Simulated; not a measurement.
**ZrAl$_{3}$: enthalpy against pressure**

ZrAl$_{3}$, I4/mmm, a = 3.960 Å, c = 9.021 Å. The compound has several low-lying forms, and this is one of them. The program: PBE, PAW, 420 eV, Γ-centred 16×16×16 mesh on 4 atoms, Gaussian smearing 0.10 eV; no spin polarisation. Cell and atoms are relaxed at each pressure, and no other structure is tried, so the rows at high pressure may lie past a change of phase. y is the enthalpy over the state at zero pressure; there V0 = 17.684 Å³/atom. The pressures are the targets, met within 0.02 GPa.

```tsv
P (GPa)	y (eV/atom)
-2.0	-0.2230
0.0	0.0000
2.0	0.2187
5.0	0.5394
10.0	1.0570
20.0	?
40.0	3.8547
```

Question: Fit y = c1 P + c2 P² + c3 P³ to the other rows, say what c1 and c2 mean, and predict the missing value.

Answer: Least squares on the rows shown. y = 0.11036 P − 0.00050583 P² + 3.9006×10⁻⁶ P³. Since dH/dP = V, c1 is V0: 0.11036 eV/GPa × 160.2 = 17.680 Å³ against 17.684; c2 = −V0/(2B0) gives B0 = 109 GPa, where a Birch–Murnaghan fit to the volumes of the same runs (not shown) gives 102 GPa: a cubic over this range folds the higher terms into c2. At P = 20.0 the fit asked for gives 2.0361 eV/atom. The run gave 2.0404 eV/atom, so the fit is 0.0043 eV/atom too low, 0.11 % of the span of the series, against an rms of 0.0002 eV/atom on the fitted rows. With a term in P⁴ added, a fit to the same known rows predicts 2.0420 eV/atom, so most of the miss is curvature that the known rows already hold.

Time and hardware: 7 of the runs behind this (inputs of 4 atoms) needed 38 to 55 s of wall time each (median 45 s), on one thread of Intel Xeon 6975P-C (Granite Rapids). Among them: PBE cell relaxation, 55 s. Launch command: `dft run input.yaml --threads 1 --pin off --max-ram 2560MiB --backend cpu --events-out ev --progress --plain --runs-dir out`. The hosts were shared, so the times are rough. The program was a development build.
